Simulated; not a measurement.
EuNi2Ge2:

```xyz
5
Lattice="-2.0531 2.0531 5.0246 2.0531 -2.0531 5.0246 2.0531 2.0531 -5.0246" Properties=species:S:1:pos:R:3 pbc="T T T"
Eu    0.0000    0.0000    0.0000
Ge    0.0000    0.0000    3.6652
Ge    0.0000    0.0000    6.3840
Ni    0.0000    2.0531    2.5123
Ni    2.0531    0.0000    2.5123
```

The cell is a database's computed one.

Alike in all runs: program unnamed; functional PBE; potentials or basis built-in PAW; cutoff 420 eV (not typed: the program's choice for these potentials); k mesh 9 × 9 × 9; occupations fermi-dirac, width 0.05 eV.

The same cell was started in several ways:

```csv
start,free energy over the lowest (meV/atom),net moment (μB),site or absolute moments (μB),gap
"collinear spin, ferrimagnetic start of up to 7 μB",0.0,6.89,Eu +6.65; Ge -0.01; Ni +0.02,none (metal or under the smearing width)
"collinear spin, ferromagnetic start of up to 7 μB",0.0,6.89,Eu +6.65; Ge -0.01; Ni +0.02,none (metal or under the smearing width)
"collinear spin, random start of up to 1.71 μB",0.0,-6.89,Eu -6.65; Ge +0.01; Ni -0.02,none (metal or under the smearing width)
no spin polarisation,1347.7,-,-,none (metal or under the smearing width)
"collinear spin, antiferromagnetic start of up to 7 μB",0.0,6.89,Eu +6.65; Ge -0.01; Ni +0.02,none (metal or under the smearing width)
```

Allowing spin polarisation gains 1348 meV/atom. A still lower state may exist.

Caveats: without U or exact exchange the f levels are misplaced, which can close gaps and shift moments and volumes; spin-orbit coupling is left out, which moves the levels of the heavy elements (some runs); the magnetic or orbital state may not be the lowest (some runs).

Time and hardware: 5 timed runs behind this (PBE single point; inputs of 5 atoms) needed 45 to 93 s of wall time each (median 82 s), on 2 threads of Arm Neoverse V2. Launch command: `dft run input.yaml --threads 2 --pin off --max-ram 5632MiB --backend cpu --events-out ev --progress --plain --runs-dir out`. The hosts were shared, and the program was a development build.
